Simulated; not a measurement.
## A run on Ga₂AsP that went wrong

Someone meant to compute Ga₂AsP with PBEsol, plane waves and PAW and wrote this input.

```yaml
crystal:
  lattice:
    - [1.965109438, 1.134556463, 6.4172648725]
    - [-1.965109438, 1.134556463, 6.4172648725]
    - [0.0, -2.2691129261, 6.4172648725]
  atoms:
    - { symbol: Ga, position: [0.9975557, 0.9975557, 0.9975557] }
    - { symbol: Ga, position: [0.50249104, 0.50249104, 0.50249104] }
    - { symbol: P, position: [0.62501978, 0.62501978, 0.62501978] }
    - { symbol: As, position: [0.12493347, 0.12493347, 0.12493347], spin: 2.0 }
basis:
  ecutwfc: 420
kpoints:
  mp_grid: { grid: [12, 12, 12] }
hamiltonian:
  xc: pbesol
scf:
  occupations: { method: gaussian, width: 0.02 }
output:
  forces: true
  stress: true
  eigenvalues: true
  populations: true
magnetization:
  spin_polarized: false
```

Command:

```bash
dft run input.yaml --threads 1 --pin off --max-ram 2560MiB --backend cpu --events-out ev --progress --plain --runs-dir out
```

From the log:

```text
Error: inconsistent input (magnetization.spin_polarized): false but per-atom `spin:`, `per_species`, `initial_magnetization`, `magnetic_field`, or `spin_locking` is set
```

Question: What is wrong, and how is it cured?

Answer: The fault is starting moments without spin polarisation. Moments need two spin channels. The cure is the moments removed, as this run is meant to be without spin (a magnetic crystal would need spin polarisation switched on instead).

Fix:

```diff
 crystal:
   atoms:
-    - { symbol: As, position: [0.12493347, 0.12493347, 0.12493347], spin: 2.0 }
+    - { symbol: As, position: [0.12493347, 0.12493347, 0.12493347] }
-magnetization:
-  spin_polarized: false
```

Result of the mended run: a pressure of -0.40 GPa, a largest force of 0.025 eV/Å.

The mended run took 46 s on 1 thread of Intel(R) Xeon(R) Platinum 8488C (Sapphire Rapids), with other jobs on the host, peak memory 0.63 GiB.